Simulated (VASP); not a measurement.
Here is a VASP 6.6.1 calculation.

The input INCAR:

```
SYSTEM = IrO2
PREC     = Accurate       ! precision mode
ENCUT    = 600            ! plane-wave cutoff, eV
EDIFF    = 1E-7           ! SCF threshold, eV
ISMEAR   = 0              ! smearing method
SIGMA    = 0.1            ! smearing width, eV
LREAL    = .False.        ! projectors in reciprocal space
LASPH    = .True.         ! aspherical terms in the spheres
NELM     = 60             ! most SCF steps
ALGO     = Normal         ! electronic algorithm
ISIF     = 3              ! what is computed and relaxed
LWAVE    = .False.        ! write WAVECAR
LCHARG   = .False.        ! write CHGCAR
GGA      = PS             ! functional
IBRION   = 2              ! ionic algorithm
NSW      = 90             ! ionic steps
EDIFFG   = -0.005         ! ionic threshold
```

Contents of KPOINTS:

```
regular mesh
0
Gamma
  6 6 6
  0 0 0
```

File POSCAR:

```
IrO2
1.0
    4.9033745800      0.0000000000      0.0000000000
    0.0000000000      4.9033745800      0.0000000000
    0.0000000000      0.0000000000      4.9033745800
Ir O
4 8
Direct
    0.5000000000      0.5000000000      0.0000000000
    0.5000000000      0.0000000000      0.5000000000
    0.0000000000      0.5000000000      0.5000000000
    0.0000000000      0.0000000000      0.0000000000
    0.1501346400      0.8498653600      0.3498653600
    0.8498653600      0.3498653600      0.1501346400
    0.3498653600      0.1501346400      0.8498653600
    0.6501346400      0.6501346400      0.6501346400
    0.8498653600      0.1501346400      0.6501346400
    0.1501346400      0.6501346400      0.8498653600
    0.6501346400      0.8498653600      0.1501346400
    0.3498653600      0.3498653600      0.3498653600
```

Potentials or basis: VASP PAW PBE potentials, release 64 (Ir, O).

Run with:

```sh
$ cat potpaw_PBE.64/Ir/POTCAR potpaw_PBE.64/O/POTCAR > POTCAR
$ mpirun -np 1 vasp_std > vasp.out
```

Question: What does it give for the relaxed cell?

Answer: a = 4.876 Å, b = 4.876 Å, c = 4.876 Å, α = 90.00°, β = 90.00°, γ = 90.00°.

Question: Estimate the space group after relaxing (to 0.05 Å).

Answer: Pa-3 (No. 205).

Question: Estimate the band gap on the k mesh.

Answer: None (metal or under the smearing width).

Question: What does it give for the relaxed volume?

Answer: 9.66 Å³/atom.

Forces on the atoms (eV/Å):
```
Ir   0.000  0.000  0.000
Ir   0.000  0.000  0.000
Ir   0.000  0.000  0.000
Ir   0.000  0.000  0.000
O    0.002 -0.002 -0.002
O   -0.002 -0.002  0.002
O   -0.002  0.002 -0.002
O    0.002  0.002  0.002
O   -0.002  0.002  0.002
O    0.002  0.002 -0.002
O    0.002 -0.002  0.002
O   -0.002 -0.002 -0.002
```

Caveat: the PAW data sets were made with another functional, which shifts forces and pressure a little. Spin-orbit coupling is left out, which matters for the levels of Ir.

Run time: the PBEsol cell relaxation behind this (12 atoms in its input) took 7.4 min (wall time) on one MPI rank of Intel Xeon Platinum 8488C (Sapphire Rapids). The host was shared, so the time is rough.
